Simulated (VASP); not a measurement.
Runs of VASP 6.6.1 on TiNi. The structure is cubic, space group Pm-3m (No. 221). The conventional cell has a = 2.988 Å, b = 2.988 Å, c = 2.988 Å, α = 90.00°, β = 90.00°, γ = 90.00°. Around Ni (site symmetry m-3m) lie 8 Ti at 2.59 Å. Ti (site symmetry m-3m) has 8 Ni at 2.59 Å as nearest neighbours. The cell comes from a database or a generator and needn't be the stable form of this composition.

```csv
spin,gap on the mesh (eV),pressure (GPa),moment (μB)
"collinear, antiferromagnetic start",none,10.0,0.26
"collinear, random start",none,10.0,0.24
"non-collinear, antiferromagnetic start",none,10.0,0.25
"collinear, ferrimagnetic start",none,10.1,0.26
off,none,(a),-
"non-collinear, random start",none,9.9,0.30
"collinear, ferromagnetic start",none,10.0,0.26
```

Alike in all rows: task single point; level PBE+U; potentials or basis VASP PAW PBE potentials, release 64 (Ni, Ti_sv); Ni d U = 4 eV, Ti d U = 6 eV; cell as given; k mesh 7 × 7 × 7; cutoff (eV) 520; smearing fermi-dirac 0.05 eV.

Q: Fill in the values left out.

A: (a) 10.2.

Caveats: the U is typed as a test and isn't derived for this compound; U without spin polarisation on a metal has little footing (some runs).

A gap of «none» marks a metal or a gap under the smearing width.

Run times: 7 timed runs behind this (PBE+U single point; inputs of 2 atoms) needed 13 s to 3.9 min of wall time each (median 24 s), on one MPI rank of Intel Xeon Platinum 8488C (Sapphire Rapids). Launch command of the longest: `mpirun -np 1 vasp_ncl > vasp.out`. The hosts were shared with other jobs.
